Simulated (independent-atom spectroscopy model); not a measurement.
**Rb₃Bi: photoelectron survey**

Material: Rb₃Bi, density 3.701 g/cm³ (from a DFT-relaxed cell). Simulated survey. Each area is atoms × Dirac-Hartree-Slater cross section × dipole angular factor (unpolarised light) × TPP-2M mean free path, with flat transmission and tabulated elemental binding energies, so there are no chemical shifts. The TPP-2M gap parameter is set to 0, which shortens the paths if the solid is an insulator. At this photon energy non-dipole terms are ignored and TPP-2M is extrapolated. Listed are full shells bound by more than 14 eV, with kinetic energy above 150 eV and area above 1 % of the strongest (a doublet is listed only if both partners pass the cuts on binding and kinetic energy, and then whole if its stronger partner passes 1 %); Auger lines and the 2s levels of N, O and F are left out, and shallow levels are bands in real solids.

Input settings:

```yaml
task: "xps"
elements: ["Rb", "Bi"]
counts: [3, 1]
density: 3.701   # g/cm^3
photon_energy: 9251.7   # eV
source_analyser_angle: 54.7   # deg
valence_electrons: 8
tpp_gap_parameter: 0.0   # eV
```

Conditions: photon energy 9251.7 eV, 54.7° between source and analyser.

| binding energy (eV) | assignment | relative intensity |
| --- | --- | --- |
| 15.3 | Rb 4p3/2 | 1.5 |
| 16.3 | Rb 4p1/2 | 0.86 |
| 23.8 | Bi 5d5/2 | 3.1 |
| 26.9 | Bi 5d3/2 | 2.5 |
| 30.5 | Rb 4s | 2.8 |
| 92.6 | Bi 5p3/2 | 6.5 |
| 112.0 | Rb 3d5/2 | 1.3 |
| 113.0 | Rb 3d3/2 | 0.92 |
| 119.0 | Bi 5p1/2 | 4.0 |
| 157.0 | Bi 4f7/2 | 2.8 |
| 159.3 | Bi 5s | 3.7 |
| 162.3 | Bi 4f5/2 | 2.3 |
| 239.1 | Rb 3p3/2 | 14.4 |
| 248.7 | Rb 3p1/2 | 8.1 |
| 326.7 | Rb 3s | 19.9 |
| 440.1 | Bi 4d5/2 | 23.0 |
| 464.0 | Bi 4d3/2 | 17.7 |
| 678.8 | Bi 4p3/2 | 32.0 |
| 805.2 | Bi 4p1/2 | 18.5 |
| 939.0 | Bi 4s | 15.3 |
| 1804.0 | Rb 2p3/2 | 84.2 |
| 1864.0 | Rb 2p1/2 | 47.0 |
| 2065.0 | Rb 2s | 99.9 |
| 2580.0 | Bi 3d5/2 | 88.0 |
| 2688.0 | Bi 3d3/2 | 66.9 |
| 3177.0 | Bi 3p3/2 | 100.0 |
| 3696.0 | Bi 3p1/2 | 52.1 |
| 3999.0 | Bi 3s | 36.4 |

Q: How do the shares of the listed intensity compare with the atomic fractions?

A: Bi: 62.8 % of the intensity, 25.0 % of the atoms; Rb: 37.2 % of the intensity, 75.0 % of the atoms. Subshell cross sections and mean free paths differ from peak to peak.
